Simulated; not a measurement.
# GeAs: stress in a strained cell

GeAs is deformed so: equal xx and yy strain of -1 %. What stress and forces result, by LAPW, PAW and all-electron datasets made for the crystal?

Program: an electronic-structure code. Level of theory: DFT LDA, scalar-relativistic. These are calculated values, not measurements.

### 1 Starting point

The structure is tetragonal, space group I4mm (No. 107). The conventional cell has a = 3.715 Å, b = 3.715 Å, c = 5.832 Å, α = 90.00°, β = 90.00°, γ = 90.00°. Around Ge (site symmetry 4mm) lie 5 As at 2.41 to 2.67 Å. As (site symmetry 4mm) has 5 Ge at 2.41 to 2.67 Å as nearest neighbours.

Structure file:

```
Ge As
1.0
    -1.85750    1.85750    2.91600
     1.85750   -1.85750    2.91600
     1.85750    1.85750   -2.91600
Ge As
1 1
Cartesian
  0.0000 0.0000 0.0000
  0.0000 0.0000 2.4144
```

Atoms are numbered in the order of the input: Ge1, As2.

### 2 After the deformation

Space group I4mm before, I4mm after.

### 3 All-electron LAPW

input.yaml reads:

```yaml
crystal:
  lattice:
    - [-1.838925, 1.838925, 2.916]
    - [1.838925, -1.838925, 2.916]
    - [1.838925, 1.838925, -2.916]
  atoms:
    - { symbol: Ge, position: [0.0, 0.0, 0.0] }
    - { symbol: As, position: [0.414, 0.414, 0.0] }
kpoints:
  mp_grid: { grid: [14, 14, 14] }
  band_path:
    path:
      - [0.0, 0.0, 0.0]
      - [0.0, 0.0, 0.5]
      - [0.25, 0.25, 0.25]
      - [0.0, 0.5, 0.0]
      - [0.0, 0.0, 0.0]
      - [0.5, 0.5, -0.5]
      - [0.3494244056, 0.6505755944, -0.3494244056]
      - [-0.3494244056, 0.3494244056, 0.3494244056]
      - [0.0, 0.0, 0.0]
    npoints: 5
scf:
  occupations: { method: fermi_dirac, width: 0.05 }
hamiltonian:
  xc: lda
  pseudopotentials: { kind: all_electron, lapw: { basis_error: 0.0005 } }
output:
  forces: true
  stress: true
  eigenvalues: true
```

Started as:

```sh
> dft run input.yaml --threads 1 --pin off --max-ram 3072MiB --backend cpu --events-out ev --progress --plain --runs-dir out
```

What it wrote, cut to the lines that bear on the results:

```text
LAPW: plane waves up to 9.605 Å⁻¹, error target 5.0e-4 eV per atom; small_component_spin mean_spin; Ge in spheres of 1.212 Å, 22 of its electrons in bands, Dirac shells []; As in spheres of 1.202 Å, 23 of its electrons in bands, Dirac shells []
[...]
Pseudopotentials: kind: all_electron
Pseudopotential: Ge, LAPW, valence charge 22, Koelling and Harmon's equation, gaussian nucleus
Pseudopotential: As, LAPW, valence charge 23, Koelling and Harmon's equation, gaussian nucleus
Functional definition: SPW92
[...]
Crystal: 2 atoms, lattice volume = 39.444 Å³
Basis set: ecut = 351.5022144961125 eV, 565 PW (Γ), exchange–correlation at level 2
Bands: 27, of which v1, the nominal top of the filled ones, is band 23 counted from 1 (22 counted from 0)
Symmetry: 8 space group operations
Space group: I4mm (ITA 107), of the structure as read, at distance tolerance 3.4e-5 Å
k-points: 244 of 2744 (time reversal used)
[...]
SCF iter   1: F=—  HF=-118478.731181 eV  |F-HF|=—  |Δ(HF+E_count)|=         —  Δρ=2.17e-2  dr2=1.76e-1  ethr=3.89e-4  ⟨swp⟩=2.8  Hψ=41069  notcnv=0
[...]
the basis was enlarged: its passes take 54.0 KiB over the memory plan, 1 of 1 planned eigensolver slots
[...]
SCF iter   9: F=-118478.673460 eV  HF=-118478.673460 eV  |F-HF|=8.03e-9  |Δ(HF+E_count)|=   1.87e-7  Δρ=1.24e-5  dr2=6.37e-8  ethr=1.20e-9  ⟨swp⟩=2.0  Hψ=18456  notcnv=0
[...]
NSCF: frozen V_eff on 41 k-points
SCF converged after 9 iterations
Free energy (F): -118478.673460 eV
[...]
E sigma→0 (E₀):  -118478.670812 eV
Entropy (-TS):   -0.005295 eV (-2.648 meV/atom)
Fermi energy:    11.783208 eV
[...]
--- Forces (eV/Å), atoms counted from 1 ---
  atom   1  Ge    -0.00000000    -0.00000000    -0.53986347
  atom   2  As     0.00000000     0.00000000     0.53986376
[...]
--- Stress (GPa, compression-positive) ---
       -1.979655      -0.000000      -0.000000
       -0.000000      -1.979655       0.000000
       -0.000000       0.000000       3.210118
  P = ⅓ Tr σ = -0.2497 GPa (-2.497 kbar)
--- Band table (eV; the first three rows and the last of 244) ---
[...]
```

Run time: 64 s. Hardware: 1 thread of Intel Xeon 6975P-C (Granite Rapids), shared host; peak memory 0.81 GiB.

Result: pressure -0.25 GPa; no gap; largest force 0.540 eV/Å.

### 4 Frozen-core PAW

input.yaml reads:

```yaml
crystal:
  lattice:
    - [-1.838925, 1.838925, 2.916]
    - [1.838925, -1.838925, 2.916]
    - [1.838925, 1.838925, -2.916]
  atoms:
    - { symbol: Ge, position: [0.0, 0.0, 0.0] }
    - { symbol: As, position: [0.414, 0.414, 0.0] }
kpoints:
  mp_grid: { grid: [14, 14, 14] }
scf:
  occupations: { method: fermi_dirac, width: 0.05 }
hamiltonian:
  xc: lda
  pseudopotentials: { kind: paw }
output:
  forces: true
  stress: true
  eigenvalues: true
  efg: { contact_densities: true }
```

Started as:

```sh
> dft run input.yaml --threads 1 --pin off --max-ram 3072MiB --backend cpu --events-out ev --progress --plain --runs-dir out
```

What it wrote, cut to the lines that bear on the results:

```text
[...]
Pseudopotentials: kind: paw
Pseudopotential: Ge, paw, valence charge 14, recommended cutoff 420 eV (normal)
Pseudopotential: As, paw, valence charge 15, recommended cutoff 420 eV (normal)
[... 1 set-up line as earlier in the session ...]
[...]
Crystal: 2 atoms, lattice volume = 39.444 Å³
Basis set: ecut = 420 eV, 789 PW (Γ)
Bands: 19, of which v1, the nominal top of the filled ones, is band 15 counted from 1 (14 counted from 0)
[... 2 set-up lines as earlier in the session ...]
k-points: 244 of 2744 (time reversal used)
[...]
SCF iter   1: F=—  HF=-8989.328275 eV  |F-HF|=—  |Δ(HF+E_count)|=         —  Δρ=4.72e-3  dr2=4.21e-3  ethr=1.77e-3  ⟨swp⟩=5.8  Hψ=22108  notcnv=0
[...]
  atom   1  Ge    -0.00000000    -0.00000000    -0.53852743
  atom   2  As     0.00000000     0.00000000     0.53852729
[...]
--- Stress (GPa, compression-positive) ---
       -2.005297       0.000000      -0.000000
        0.000000      -2.005297       0.000000
       -0.000000      -0.000000       3.181078
  P = ⅓ Tr σ = -0.2765 GPa (-2.765 kbar)
--- PAW observables at the nuclei: V_zz in 10²¹ V/m², potentials from the cell's mean, atoms counted from 1 ---
  atom   1  Ge V_zz =    -5.238782   η = 0.0000   by run symmetry: allowed
            electrostatic potential = -4323.556919 V   contact ρ = 209230.028558 e/Å³
  atom   2  As V_zz =    -5.668526   η = 0.0000   by run symmetry: allowed
            electrostatic potential = -4516.625524 V   contact ρ = 234364.415006 e/Å³
--- Band table (eV; the first three rows and the last of 244) ---
  k-point 0: bands = ["-25.1721", "-25.1682", "-25.1554", "-25.1501", "-25.1501", "-14.1387", "-14.1365", "-14.1345", "-14.1184", "-14.1184", "-3.6238", "8.0969", "9.6170", "9.6170", "9.7515", "14.4537", "15.0521", "15.0521", "16.6851"]
[...]
```

Wall time 8 s (1 thread of Intel Xeon 6975P-C (Granite Rapids), shared host); peak memory 0.53 GiB.

Read from it: pressure -0.28 GPa; no gap; largest force 0.539 eV/Å; Vzz Ge1 -5.24 (η = 0.00), As2 -5.67 (η = 0.00) (10²¹ V/m²).

### 5 All-electron PAW on datasets made for the crystal

Changes to input.yaml since step 4:

```diff
@@ -14,3 +14,3 @@
   xc: lda
-  pseudopotentials: { kind: paw }
+  pseudopotentials: { kind: all_electron, datasets: crystal }
 output:
```

Started as:

```sh
> dft run input.yaml --threads 1 --pin off --max-ram 3072MiB --backend cpu --events-out ev --progress --plain --runs-dir out
```

What it wrote, cut to the lines that bear on the results:

```text
[...]
[... 1 set-up line as earlier in the session ...]
Pseudopotential: Ge, paw, valence charge 14, recommended cutoff 180 eV (normal), Koelling and Harmon's equation, gaussian nucleus
Pseudopotential: As, paw, valence charge 15, recommended cutoff 180 eV (normal), Koelling and Harmon's equation, gaussian nucleus
[... 1 set-up line as earlier in the session ...]
[...]
Crystal: 2 atoms, lattice volume = 39.444 Å³
Basis set: ecut = 180 eV, 199 PW (Γ)
Bands: 9, of which v1, the nominal top of the filled ones, is band 5 counted from 1 (4 counted from 0)
[... 2 set-up lines as earlier in the session ...]
k-points: 244 of 2744 (time reversal used)
[...]
SCF iter   1: F=—  HF=-118478.754821 eV  |F-HF|=—  |Δ(HF+E_count)|=         —  Δρ=2.43e-2  dr2=2.14e-1  ethr=2.53e-3  ⟨swp⟩=3.8  Hψ=15539  notcnv=0
[...]
--- Forces (eV/Å), atoms counted from 1 ---
  atom   1  Ge    -0.00000000     0.00000000    -0.54006560
  atom   2  As     0.00000000     0.00000000     0.54006577
[...]
--- Stress (GPa, compression-positive) ---
       -1.981856       0.000000      -0.000000
        0.000000      -1.981856       0.000000
       -0.000000       0.000000       3.209302
  P = ⅓ Tr σ = -0.2515 GPa (-2.515 kbar)
  It holds what live shells' own plane waves past their cutoff add
--- PAW observables at the nuclei: V_zz in 10²¹ V/m², potentials from the cell's mean, atoms counted from 1 ---
  atom   1  Ge V_zz =    -5.243936   η = 0.0000   by run symmetry: allowed
            electrostatic potential = -4320.083530 V   contact ρ = 209296.455105 e/Å³
  atom   2  As V_zz =    -5.692983   η = 0.0000   by run symmetry: allowed
            electrostatic potential = -4513.107856 V   contact ρ = 234431.588894 e/Å³
--- Band table (eV; the first three rows and the last of 244) ---
  k-point 0: bands = ["-2.4539", "9.2652", "10.7873", "10.7873", "10.9216", "15.6236", "16.2228"]
[...]
```

Run time: 12 s. Hardware: 1 thread of Intel Xeon 6975P-C (Granite Rapids), shared host; peak memory 0.61 GiB.

This run gives: pressure -0.25 GPa; no gap; largest force 0.540 eV/Å; Vzz Ge1 -5.24 (η = 0.00), As2 -5.69 (η = 0.00) (10²¹ V/m²).

### 6 Stress and forces compared

Stress (GPa, compression positive):

| method | xx | yy | zz | yz | xz | xy |
| --- | --- | --- | --- | --- | --- | --- |
| LAPW | -1.98 | -1.98 | 3.21 | 0.00 | 0.00 | 0.00 |
| PAW | -2.01 | -2.01 | 3.18 | 0.00 | 0.00 | 0.00 |
| crystal datasets | -1.98 | -1.98 | 3.21 | 0.00 | 0.00 | 0.00 |

Forces (eV/Å):

```
atom  LAPW x  LAPW y  LAPW z  PAW x  PAW y   PAW z  crystal datasets x  crystal datasets y  crystal datasets z
 Ge1   0.000   0.000  -0.540  0.000  0.000  -0.539               0.000               0.000              -0.540
 As2   0.000   0.000   0.540  0.000  0.000   0.539               0.000               0.000               0.540
```

```
          method  pressure (GPa)  largest force (eV/Å)  Vzz Ge1 (10²¹ V/m²)  Vzz As2 (10²¹ V/m²)  SCF cycles, all passes
            LAPW           -0.25                 0.540                    –                    –                       9
             PAW           -0.28                 0.539                -5.24                -5.67                       7
crystal datasets           -0.25                 0.540                -5.24                -5.69                       9
```

### 7 What came out

| quantity | value |
| --- | --- |
| pressure | LAPW -0.25, PAW -0.28, crystal datasets -0.25 GPa |
| largest shear or deviatoric stress (LAPW) | 3.46 GPa |

**Reading.** The largest part of the stress beyond the pressure is 3.46 GPa in size, in the zz component; the atoms are carried along and not relaxed. No run of the undeformed cell stands beside it, so the pressure holds what the given cell had before the change. PAW: stress within 0.03 GPa of LAPW, forces within 1 meV/Å. Crystal datasets: stress within 0.01 GPa of LAPW, forces within 1 meV/Å.
